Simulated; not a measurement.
# What a change of settings does: SnSeS

First run: DFT, PBE, PAW with the program's default frozen-core files, scalar-relativistic.

Command: `dft run input.yaml --threads 1 --pin off --max-ram 3072MiB --backend cpu --events-out ev --progress --plain --runs-dir out` It took 7.6 s on 1 thread of Intel(R) Xeon(R) Platinum 8488C (Sapphire Rapids) (shared host), peak memory 0.54 GiB.

```yaml
crystal:
  lattice:
    - [3.76020271, 0.0, 0.0]
    - [-1.880101355, 3.2564310702, 0.0]
    - [0.0, 0.0, 6.36402501]
  atoms:
    - { symbol: Sn, position: [0.3666666667, 0.6833333333, -0.003703864] }
    - { symbol: Se, position: [0.0, 0.0, 0.7577104] }
    - { symbol: S, position: [0.6333333333, 0.3166666667, 0.245994464] }
kpoints:
  mp_grid: { grid: [7, 7, 4] }
scf:
  occupations: { method: fermi_dirac, width: 0.03 }
hamiltonian:
  xc: pbe
  pseudopotentials: { kind: paw }
output:
  forces: true
  stress: true
  eigenvalues: true
  efg: { contact_densities: true }
  populations: true
```

The cell is Materials Project entry mp-1218912, used as a structure alone.

This run: one bond, the shortest of the undistorted cell, set to 2.868 Å.

It converges in 6 SCF iterations at a pressure of 1.68 GPa, largest force 1.793 eV/Å, cutoff 420 eV.

The input is then changed:

```diff
 scf:
-  occupations: { method: fermi_dirac, width: 0.03 }
+  occupations: { method: fermi_dirac, width: 0.3 }
 hamiltonian:
```

Q: What does the second run give?

A: It converges in 6 SCF iterations at a pressure of 2.17 GPa, largest force 1.743 eV/Å, cutoff 420 eV, free energy -16.9 meV/atom against the first run's. Some of the changed settings are coarser than converged work would use.
